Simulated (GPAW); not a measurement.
Runs of GPAW 26.7.0 on CdSe (Cadmoselite). The structure is hexagonal, space group P6_3mc (No. 186). The conventional cell has a = 4.300 Å, b = 4.300 Å, c = 7.020 Å, α = 90.00°, β = 90.00°, γ = 120.00°. Around Cd (site symmetry 3m) lie 4 Se at 2.61 to 2.70 Å. Se (site symmetry 3m) is surrounded by 4 Cd at 2.61 to 2.70 Å. 

| task | level | potentials or basis | spin | cell | k mesh | cutoff (eV) | eigensolver | band path | band points | spin axis theta (degrees) | spin axis phi (degrees) | grid spacing | gap on the mesh (eV) | pressure (GPa) | largest force (eV/Å) |
| --- | --- | --- | --- | --- | --- | --- | --- | --- | --- | --- | --- | --- | --- | --- | --- |
| single point | PBE | GPAW PAW data sets (gpaw-data 1.2.1), pw | off | as given | 7 × 7 × 4 | 600 | - | - | - | - | - | - | 0.70 | 2.8 | 0.28 |
| band structure | revTPSS | GPAW PAW data sets (gpaw-data 1.2.1), pw | SOC, no magnetisation | as given | 5 × 5 × 3 | 600 | davidson | GMKGALHA,LM,KH | 60 | 90 | 45 | - | 0.77 | (b) | 0.26 |
| relaxation of cell and atoms | RPBE+D4 | the program's PAW data sets (release 1.2.1) made for this functional, pw | off | relaxed | 5 × 5 × 3 | 600 | - | - | - | - | - | - | (a) | 0.1 | 0.02 |
| band structure | PBE | GPAW PAW data sets (gpaw-data 1.2.1), lcao:dzp | off | as given | 5 × 5 × 3 | - | - | GMKGALHA,LM,KH | 100 | - | - | 0.2 Å | (c) | - | 0.33 |

Alike in all rows: smearing fermi-dirac 0.05 eV.

Task: Fill in the values left out.

Result: (a) 0.82; (b) 1.3; (c) 0.72.

Caveats: spin-orbit coupling was added after a scalar SCF, so levels and gaps hold it while energy, forces, pressure and moments don't (some runs); this program's spin-orbit splittings come out too wide for heavy elements (some runs); the PAW data sets were made with another functional, which shifts forces and pressure a little (some runs); the real-space grid changes only in steps as the cell moves (some runs); the real-space grid adds noise to forces (some runs); the basis of atomic orbitals isn't converged, which shifts pressures, moduli and gaps (some runs).

A k mesh can miss the band edges, and rows without SOC leave out spin-orbit coupling on Cd, Se.

Wall time of the runs with 4 atoms in the input: PBE band structure, 37 s; RPBE+D4 cell relaxation, 42 s; PBE single point, 57 s; revTPSS band structure, 1.8 min. They ran on one thread of AMD EPYC 9R45 (Zen 5) or Arm Neoverse V1. Each time covers all that its run computed. The hosts were shared with other jobs.
